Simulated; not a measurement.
## Ho on an Al site in Al2O3: two starts of the same cell (charge -1)

Computed with a plane-wave PAW code (scalar-relativistic, PAW set soft_2): PBE+U (Ho 3 eV), collinear spin, 420 eV cutoff, k-mesh 3×3×3.

The host crystal:

```yaml
crystal:
  lattice:
    - [2.40430, 1.38812, 4.37491]
    - [-2.40430, 1.38812, 4.37491]
    - [0.00000, -2.77625, 4.37491]
  atoms:
    - { symbol: Al, position: [0.14787, 0.14787, 0.14787] }
    - { symbol: Al, position: [0.35213, 0.35213, 0.35213] }
    - { symbol: Al, position: [0.64787, 0.64787, 0.64787] }
    - { symbol: Al, position: [0.85213, 0.85213, 0.85213] }
    - { symbol: O, position: [0.94384, 0.55616, 0.25000] }
    - { symbol: O, position: [0.44384, 0.75000, 0.05616] }
    - { symbol: O, position: [0.55616, 0.25000, 0.94384] }
    - { symbol: O, position: [0.25000, 0.94384, 0.55616] }
    - { symbol: O, position: [0.75000, 0.05616, 0.44384] }
    - { symbol: O, position: [0.05616, 0.44384, 0.75000] }
```

The dopant sits at (0.148, 0.148, 0.148) in fractions of that cell, in a supercell of 20 atoms (matrix rows [[-1,1,0],[-1,0,1],[0,1,1]]). It takes 1 of 8 such atoms, so the crystal is heavily doped. Both runs start Ho with the same moment, and its neighbours at different places; then the atoms relax.

```tsv
start	starting moment on Ho (μB)	final moment along the start's (μB)	moment of the cell (μB)	4f electrons (Löwdin, with covalent weight)	nearest neighbours (Å)	gap on the mesh (eV)	carrier in a band of the host
first (2.12 to 2.32 Å to the neighbours)	4	2.96	3.00	11.0	6 O at 2.19 to 2.43	0.44	no
second (2.09 to 2.33 Å to the neighbours)	4	2.96	3.00	11.0	6 O at 2.19 to 2.43	0.44	no
```

Question: Which start ends lower?

Answer: Neither: both end within 0.01 eV, with a moment that matches Ho2+ (4f11).

Caveats: bands were filled unevenly over the k points at some point of the run; open f or d shells may hold a state above the lowest; the supercell is small; the atoms kept the symmetry of the start, so a distorted state could lie lower; a known weakness of the program can leave open 4f or 5f shells on a higher state.

Run times: 7 of the runs behind this took 1.7 s to 3 min of wall time each (median 37 s), on 8 threads of Intel Xeon. Among them: PBE single point (20 atoms), 1.7 s; PBE cell relaxation (10 atoms), 11 s; PBE+U relaxation (3 runs, 20 atoms), 37 s to 3 min each; PBE phonon run, 76 s. Launch command: `dft run input.yaml --threads 8 --pin off --max-ram 14336MiB --backend cpu --events-out ev --progress --plain --runs-dir out`. The times give a sense of scale, and aren't a controlled comparison. The machines were shared, so the times are rough. The program was a development build.
